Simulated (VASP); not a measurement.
Set up this calculation in VASP 6.6.1, as the native input.

- Task: relaxation of cell and atoms
- Functional: PBEsol
- Potentials or basis: VASP PAW PBE potentials, release 64 (Ba_sv, Zn, As, F)
- Cutoff: 600 eV
- k mesh: 8 × 8 × 4
- Occupations: gaussian, width 0.03 eV
- Spin: no spin polarisation
- Further INCAR settings: ALGO = Normal; EDIFF = 1e-07; IBRION = 2; EDIFFG = -0.005; NSW = 90; ISIF = 3

The structure of BaZnAsF lies in POSCAR:

```
BaZnAsF                                 
1.0
    4.2078126149      0.0000000000     -0.0000000000
    0.0000000000      4.2078126149      0.0000000000
    0.0000000000      0.0000000000      9.4782936842
  Ba              Zn              As              F             
     2     2     2     2
Direct
     1.0000000000000000    0.5000000000000000    0.8347404499684854
     0.5000000000000000    0.0000000000000000    0.1652595500315148
     0.5000000000000000    0.5000000000000000    0.5000000000000000
     0.0000000000000000    0.0000000000000000    0.5000000000000000
     0.0000000000000000    0.5000000000000000    0.3435568227475542
     0.5000000000000000    0.0000000000000000    0.6564431772524458
     0.5000000000000000    0.5000000000000000    0.0000000000000000
     0.0000000000000000    0.0000000000000000    0.0000000000000000
```

The cell is a database's computed one.

One way to write it, as run:

INCAR

```
PREC = Accurate
ENCUT = 600
EDIFF = 1E-7
ISMEAR = 0
SIGMA = 0.03
LREAL = F
LASPH = T
NELM = 80
ALGO = Normal
ISIF = 3
LWAVE = F
LCHARG = F
GGA = PS
IBRION = 2
NSW = 90
EDIFFG = -0.005
KPAR = 2
```

KPOINTS

```
regular mesh
0
Gamma
  8 8 4
```

Potentials or basis: VASP PAW PBE potentials, release 64 (Ba_sv, Zn, As, F).

The run is started by

```bash
$ cat potpaw_PBE.64/Ba_sv/POTCAR potpaw_PBE.64/Zn/POTCAR potpaw_PBE.64/As/POTCAR potpaw_PBE.64/F/POTCAR > POTCAR
$ mpirun -np 2 vasp_std > vasp.out
```

It gave:

```yaml
Pressure_after_relaxing: 0.0 GPa
Band_gap_on_the_k_mesh: 0.21 eV, direct
```

Caveat: the relaxation stopped at its first step, so nothing moved; the PAW data sets were made with another functional, which shifts forces and pressure a little; spin-orbit coupling is left out, which moves the levels of the heavy elements.

Wall time 2.7 min on 2 MPI ranks on Intel(R) Xeon(R) Platinum 8488C (Sapphire Rapids) (shared host), peak memory 0.56 GiB a rank.
